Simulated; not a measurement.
The elements of this relaxed crystal are hidden behind letters.

```
lattice vectors (Å)
   3.1507    0.0000    0.0000
   0.0000    3.1507    0.0000
   0.0000    0.0000    4.4352
fractional positions
X 0.0000 0.0000 0.0000
Z 0.5000 0.5000 0.5000
Q 0.0000 0.0000 0.5000
Q 0.5000 0.5000 0.0000
```

All numbers below come from DFT PBE, scalar-relativistic, plane waves, PAW. Plane waves to 420 eV, a 14×14×10 mesh through Γ for the 4-atom cell and 0.10 eV Gaussian smearing; no spin polarisation.

| Quantity | Value |
| --- | --- |
| Space group | P4/mmm (No. 123) |
| Conventional cell | a = 3.151 Å, c = 4.435 Å |
| Volume per atom | 11.01 Å³ |
| Density | 6.30 g/cm³ |
| Energy over the elements | −1.65 eV/atom |
| Gap on the 14×14×10 mesh of the 4-atom cell | 0 eV (a metal) |

Energies are uncorrected and count from the elements' standard states at the same level.

Question: X is a d-block element of period 5, Z is a d-block element of period 4 and Q is a p-block element of period 2. Which elements are they?

Answer: X = Zr, Z = Ti, Q = N, so the formula is ZrTiN2. Density times volume gives a mean mass of 6.30 × 11.01/1.6605 = 41.8 u per atom, and this set has 41.8 u. Around Zr lie 6 N at 2.22–2.23 Å, 8 Ti at 3.14 Å and 4 Zr at 3.15 Å; Ti has 6 N at 2.22–2.23 Å, 8 Zr at 3.14 Å and 4 Ti at 3.15 Å; around N on its first site lie 2 Zr at 2.22 Å and 4 Ti at 2.23 Å; 1 more site not described. Other sets within the hints have nearly the same mass, so mass alone doesn't settle it; this one was computed.

A structure relaxed within its symmetry needn't be a true minimum. Another cell of ZrTiN2 relaxed alike, in R-3m (a Materials Project cell), lies 27 meV/atom lower, so this cell isn't the stable form at this level.

Wall-clock times with 4 atoms in the input, where recorded: PBE single point, 7 s; PBE cell relaxation (2 runs), 70 s to 3.2 min each. They ran on one thread of Intel Xeon Platinum 8259CL (Skylake/Cascade Lake). Launch command: `dft run input.yaml --threads 1 --pin off --max-ram 2560MiB --backend cpu --events-out ev --progress --plain --runs-dir out`. Each time covers all that its run computed. The hosts were shared, so the times are rough. The program was a development build.
